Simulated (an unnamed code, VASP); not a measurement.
MgF2 in VASP and in the unnamed code

```
Mg F
1.0
     3.24485    0.00000    0.00000
     0.00000    1.41536    3.49563
     0.00000   -1.41536    3.49563
Mg F
1 2
Direct
  0.50000 0.98712 0.98712
  0.50000 0.70012 0.70012
  0.00000 0.43776 0.43776
```

The cell comes from a database or a generator and needn't be the stable form of this composition.

Alike in both runs: task single point; functional HSE(alpha, omega); k mesh 4 × 5 × 5; occupations fermi-dirac, width 0.05 eV; no spin polarisation.

|  | VASP | unnamed code |
| --- | --- | --- |
| version | VASP 6.6.1 | unnamed code |
| potentials or method | VASP PAW PBE potentials, release 64 (Mg, F) | unnamed-code PAW |
| plane-wave cutoff (eV) | 520 | 420 |
| valence electrons in the cell | 16 | 24 |

|  | VASP | unnamed code | unnamed code less VASP |
| --- | --- | --- | --- |
| gap on the k mesh at the Fermi level (eV) | 8.26 | 8.33 | +0.073 |
| least direct gap on the mesh (eV) | 8.73 | 8.81 | +0.071 |
| pressure (GPa) | -4.4 | -3.8 | +0.56 |
| largest component of the traceless stress (GPa) | 0.32 | 0.37 | +0.043 |
| rms of the force components (eV/Å) | 0.022 | 0.022 | -0.0003 |

Atom by atom the forces differ by 0.004 eV/Å (rms over components). With one functional, cell and mesh, what is left measures potentials, basis and numerics. The two sets of potentials don't hold the same shells in valence.

Caveats: the k mesh is coarse (spacing up to 0.48 Å⁻¹), so the values aren't converged, least of all with exact exchange; the PAW data sets were made with another functional, which shifts forces and pressure a little (VASP); an odd mesh through Γ misses points on the zone boundary, where band edges often lie (VASP); odd divisions of the mesh miss points on the zone boundary, where band edges often lie, so the gap on the mesh can be too wide (unnamed code); the pressure holds a Pulay correction of +0.4 GPa for the finite cutoff (unnamed code); the PAW data sets come from PBE, with cores solved anew for the run's functional, which leaves a small shift of forces and pressure (unnamed code); the thresholds are loose for stress (unnamed code).

Run times:

- unnamed code: 20 s of wall time on 1 NVIDIA H100 GPU, with 2 threads of an AMD EPYC 7R13 (Zen 3).

Each run was timed once on a host shared with other jobs, which can slow it. A time includes anything else that the run computed. The unnamed code was a development build. These times show the scale of the cost.
